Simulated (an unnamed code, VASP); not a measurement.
# SnO (Cmce): VASP beside the unnamed code, part 2 of 2

Wanted: the spread between two codes on one cell, functional and k mesh. The cell is taken from a series of runs on this material, whose earlier steps may have relaxed, scaled, displaced or heated it; both programs get it as it stands.

VASP 6.6.1 and the unnamed code.

So far. Step 2 (unnamed code: single point, HSE06): The run ends at a pressure of -0.27 GPa, with forces up to 0.37 eV/Å.

### Step 3. VASP: single point, HSE06

Level of this step: HSE06; plane waves and PAW (Sn_d, O) (VASP).

The same cell, functional, mesh and smearing now go to VASP, with its own data sets.

Lines of VASP's logs that name or quote its potential files are left out.

The run reads the wave functions of an earlier VASP run, which isn't shown here.

INCAR reads:

```
SYSTEM = SnO
PREC = Accurate
ENCUT = 520
EDIFF = 1E-06
NELM = 100
ISMEAR = -1
SIGMA = 0.05
LREAL = .FALSE.
ALGO = Normal
LHFCALC = .TRUE.
AEXX = 0.25
GGA = PE
HFSCREEN = 0.208
LASPH = .TRUE.
NBANDS = 49
PRECFOCK = Fast
LORBIT = 11
LWAVE = .FALSE.
LCHARG = .FALSE.
KPAR = 8
NCORE = 2
ISIF = 2
```

POSCAR reads:

```
SnO
1.0
    2.6899065454     -2.6898881327      0.0000000000
    2.6899065454      2.6898881327      0.0000000000
    0.0000000000      0.0000000000      9.4988148955
Sn O
4 4
Direct
    0.7499570554      0.2500429446      0.8712898838
    0.2500429446      0.7499570554      0.1287101162
    0.7500429446      0.2499570554      0.3712898838
    0.2499570554      0.7500429446      0.6287101162
    0.2500519471      0.2499480529      0.2500000000
    0.7499480529      0.7500519471      0.7500000000
    0.2499480529      0.2500519471      0.7500000000
    0.7500519471      0.7499480529      0.2500000000
```

KPOINTS reads:

```
Automatic mesh
0
Gamma
6 6 3
0 0 0
```

The projector-augmented-wave data sets are Sn_d and O (PBE family, release 64).

Run with:

```
$ mpirun -np 16 vasp_std
```

Numbers of over 12 decimals in the logs are rounded to 6 here.

The program printed:

```text
[banner, memory and clock lines left out]
running   16 mpi-ranks, on    1 nodes
 distrk:  each k-point on    2 cores,    8 groups
 distr:  one band on    2 cores,    1 groups

 POSCAR found type information on POSCAR SnO
 POSCAR found :  2 types and       8 ions
 LDA part: xc-table for (Slater+PW92), standard interpolation
 found WAVECAR, reading the header
 POSCAR, INCAR and KPOINTS ok, starting setup
 FFT: planning ... GRIDC
 FFT: planning ... GRID_SOFT
 FFT: planning ... GRID
 reading WAVECAR
 the WAVECAR file was read successfully
 initial charge from wavefunction
 entering main loop
       N       E                     dE             d eps       ncg     rms          rms(c)
DAV:   1    -0.559635534188E+02   -0.55964E+02   -0.15498E+00  2953   0.927E+00    0.119E+00
DAV:   2    -0.559964389092E+02   -0.32885E-01   -0.24984E-01  3072   0.226E+00    0.107E+00
DAV:   3    -0.559925621967E+02    0.38767E-02   -0.31385E-02  4161   0.111E+00    0.775E-01
DAV:   4    -0.559921169496E+02    0.44525E-03   -0.43773E-03  3274   0.351E-01    0.471E-01
DAV:   5    -0.559914671866E+02    0.64976E-03   -0.78924E-04  3405   0.222E-01    0.265E-01
DAV:   6    -0.559913664924E+02    0.10069E-03   -0.31921E-04  3028   0.945E-02    0.160E-01
DAV:   7    -0.559913255073E+02    0.40985E-04   -0.37257E-05  3956   0.622E-02    0.101E-01
DAV:   8    -0.559913183702E+02    0.71371E-05   -0.23815E-05  3286   0.344E-02    0.638E-02
DAV:   9    -0.559913180153E+02    0.35490E-06   -0.50818E-06  2699   0.143E-02
   1 F= -.55991318E+02 E0= -.55990901E+02  d E =-.834266E-03
```

From OUTCAR (step 3):

```text
ion  position               nearest neighbor table
   1  0.750  0.250  0.871-   6 2.22   7 2.22   6 2.22   7 2.22   4 3.54   4 3.54   4 3.54   4 3.54
                             2 3.63   2 3.64   2 3.64   2 3.64
   2  0.250  0.750  0.129-   5 2.22   8 2.22   8 2.22   5 2.22   3 3.54   3 3.54   3 3.54   3 3.54
                             1 3.63   1 3.64   1 3.64   1 3.64
   3  0.750  0.250  0.371-   5 2.22   8 2.22   5 2.22   8 2.22   2 3.54   2 3.54   2 3.54   2 3.54
                             4 3.63   4 3.64   4 3.64   4 3.64
   4  0.250  0.750  0.629-   6 2.22   7 2.22   7 2.22   6 2.22   1 3.54   1 3.54   1 3.54   1 3.54
                             3 3.63   3 3.64   3 3.64   3 3.64
   5  0.250  0.250  0.250-   2 2.22   3 2.22   2 2.22   3 2.22
   6  0.750  0.750  0.750-   1 2.22   4 2.22   4 2.22   1 2.22
   7  0.250  0.250  0.750-   1 2.22   4 2.22   1 2.22   4 2.22
   8  0.750  0.750  0.250-   2 2.22   3 2.22   3 2.22   2 2.22

  LATTYP: Found a simple tetragonal cell.
 ALAT       =     3.8040892983
 C/A-ratio  =     2.4970010299

 Subroutine GETGRP returns: Found  8 space group operations
 (whereof  4 operations were pure point group operations)

The static configuration has the point symmetry C_2h.
 The point group associated with its full space group is D_2h.

 Found     26 irreducible k-points:

   k-points           NKPTS =     26   k-points in BZ     NKDIM =    108   number of bands    NBANDS=     49

   dimension x,y,z NGX =    28 NGY =   28 NGZ =   72
   dimension x,y,z NGXF=    56 NGYF=   56 NGZF=  144

   ENCUT  =  520.0 eV  38.22 Ry    6.18 a.u.   7.07  7.07 17.66*2*pi/ulx,y,z

   NELECT =      80.0000    total number of electrons

 k-points in reciprocal lattice and weights: Automatic mesh
   0.00000000  0.00000000  0.00000000       0.009
   0.16666667  0.00000000  0.00000000       0.037
   0.33333333 -0.00000000  0.00000000       0.037
   0.50000000 -0.00000000  0.00000000       0.019
   0.16666667  0.16666667  0.00000000       0.019
  -0.16666667  0.16666667  0.00000000       0.019
   0.33333333  0.16666667  0.00000000       0.037
  -0.16666667  0.33333333  0.00000000       0.037
   0.50000000  0.16666667  0.00000000       0.037
[...]
0.50000000  0.33333333  0.33333333       0.074
   0.50000000  0.50000000  0.33333333       0.019

  exchange ACFDT corr.  =         0.00000000  see jH, gK, PRB 81, 115126

 average (electrostatic) potential at core
       1 -93.7379       2 -93.7379       3 -93.7379       4 -93.7379       5 -62.4353
       6 -62.4353       7 -62.4353       8 -62.4353

 E-fermi :   7.3325

 k-point     1 :       0.0000    0.0000    0.0000
  band No.  band energies     occupation
    ...
     36       3.0886      2.00000
     37       3.0887      2.00000
     38       4.1532      2.00000
     39       4.3404      2.00000
     40       7.2272      1.78316
     41       9.5413      0.00000
     42      10.0506      0.00000
     43      10.5765      0.00000
     44      10.5766      0.00000
     45      11.3138      0.00000
    ...

 k-point     2 :       0.1667    0.0000    0.0000
  band No.  band energies     occupation
    ...
     36       2.8240      2.00000
     37       2.8808      2.00000
     38       4.4300      2.00000
     39       5.1367      2.00000
     40       7.0407      1.99418
     41       9.1448      0.00000
     42      10.2006      0.00000
     43      10.8386      0.00000
     44      10.8990      0.00000
     45      10.9066      0.00000
    ...

 k-point     3 :       0.3333   -0.0000    0.0000
  band No.  band energies     occupation
    ...
     36       2.1514      2.00000
     37       2.7925      2.00000
     38       4.6534      2.00000
     39       5.3315      2.00000
     40       5.6706      2.00000
     41       9.2143      0.00000
     42      10.6448      0.00000
     43      11.2207      0.00000
     44      11.6765      0.00000
     45      11.8386      0.00000
    ...

  Total       -0.0614677     -0.0603892      0.4983729      0.0000000     -0.0000000      0.0000000
  in kB       -0.7164516     -0.7038809      5.8089033      0.0000000     -0.0000000      0.0000000
  external PRESSURE =       1.4628569 kB  Pullay stress =       0.0000000 kB

  energy-cutoff  :      520.00
  volume of cell :      137.46
      direct lattice vectors                 reciprocal lattice vectors
     2.689906545 -2.689888133  0.000000000     0.185880064 -0.185881336  0.000000000
     2.689906545  2.689888133  0.000000000     0.185880064  0.185881336  0.000000000
     0.000000000  0.000000000  9.498814896     0.000000000  0.000000000  0.105276291

 POSITION                                       TOTAL-FORCE (eV/Angst)
 -----------------------------------------------------------------------------------
      2.68991     -1.34471      8.27622         0.000000     -0.000024     -0.253633
      2.68991      1.34471      1.22259        -0.000000      0.000024      0.253633
      2.68991     -1.34518      3.52681        -0.000000      0.000024     -0.253633
      2.68991      1.34518      5.97200         0.000000     -0.000024      0.253633
      1.34495     -0.00028      2.37470        -0.000000      0.000329      0.000000
      4.03486      0.00028      7.12411        -0.000000     -0.000329      0.000000
      1.34495      0.00028      7.12411        -0.000000     -0.000329     -0.000000
      4.03486     -0.00028      2.37470        -0.000000      0.000329      0.000000
 -----------------------------------------------------------------------------------
    total drift:                                0.000002     -0.000000     -0.000005

  FREE ENERGIE OF THE ION-ELECTRON SYSTEM (eV)
  ---------------------------------------------------
  free  energy   TOTEN  =       -55.9913180153 eV

  energy  without entropy=      -55.9904837489  energy(sigma->0) =      -55.99090088

 total charge
# of ion       s       p       d       tot
------------------------------------------
    1        1.268   0.790  10.087  12.144
    2        1.268   0.790  10.087  12.144
    3        1.268   0.790  10.087  12.144
    4        1.268   0.790  10.087  12.144
    5        1.578   3.474   0.000   5.052
    6        1.578   3.474   0.000   5.052
    7        1.578   3.474   0.000   5.052
    8        1.578   3.474   0.000   5.052
--------------------------------------------------
tot         11.384  17.054  40.347  68.785

[... 3 further parts left out ...]
```

The run ends at a pressure of 0.15 GPa, with forces up to 0.25 eV/Å.

### Step 4. Side by side

Known differences besides the potentials themselves: exact exchange at q = 0 is treated differently, which shows on coarse meshes; VASP keeps PBE cores, the unnamed code makes them for the functional; the cutoff is 420 eV in the unnamed code and 520 eV in VASP; VASP takes a coarser grid for exact exchange (PRECFOCK = Fast). Total energies have different zeros and are not compared.

Both answers:

```
              quantity  unnamed  VASP  difference
        pressure (GPa)   -0.27   0.15       -0.42
gap on the k mesh (eV)   0.226  0.242      -0.016
```

Forces (eV/Å; atoms numbered as in POSCAR):

```
atom       unnamed x, y, z          VASP x, y, z
 Sn1  0.000, 0.000, -0.369  0.000, 0.000, -0.254
 Sn2   0.000, 0.000, 0.369   0.000, 0.000, 0.254
 Sn3  0.000, 0.000, -0.369  0.000, 0.000, -0.254
 Sn4   0.000, 0.000, 0.369   0.000, 0.000, 0.254
  O5   0.000, 0.000, 0.000   0.000, 0.000, 0.000
  O6   0.000, 0.000, 0.000   0.000, 0.000, 0.000
  O7   0.000, 0.000, 0.000   0.000, 0.000, 0.000
  O8   0.000, 0.000, 0.000   0.000, 0.000, 0.000
```

The forces differ by 47 meV/Å r.m.s., which is 45.5 % of the r.m.s. force of 0.104 eV/Å (both taken over all components). A gap on the mesh is an upper bound, since the band edges may lie between its points.

### Step 5. What came out

| Property | Result |
| --- | --- |
| r.m.s. force difference (single point, HSE06) | 47 meV/Å |

What this shows: The r.m.s. force difference is 47 meV/Å (single point, HSE06), beyond the 12 meV/Å picked in this series as the mark of a large difference. What causes the difference of the single point, HSE06 pair stays open here. How closely two codes agree says nothing of how well the functional describes the real material.

[Lines on the potential files, build, host, timing and source positions are cut from VASP's logs without a mark.]

[Logs are printed without paths, hosts, clocks, repeated set-up lines and the standing remarks that a program may print on its own settings, such as how far it seeks lower states.]

[Hosts, paths, dates, database ids (printed as entryN), source tags and the programs' standing remarks are cut or masked in the printed files.]

[VASP runs that did not converge can be left out without a line of their own.]
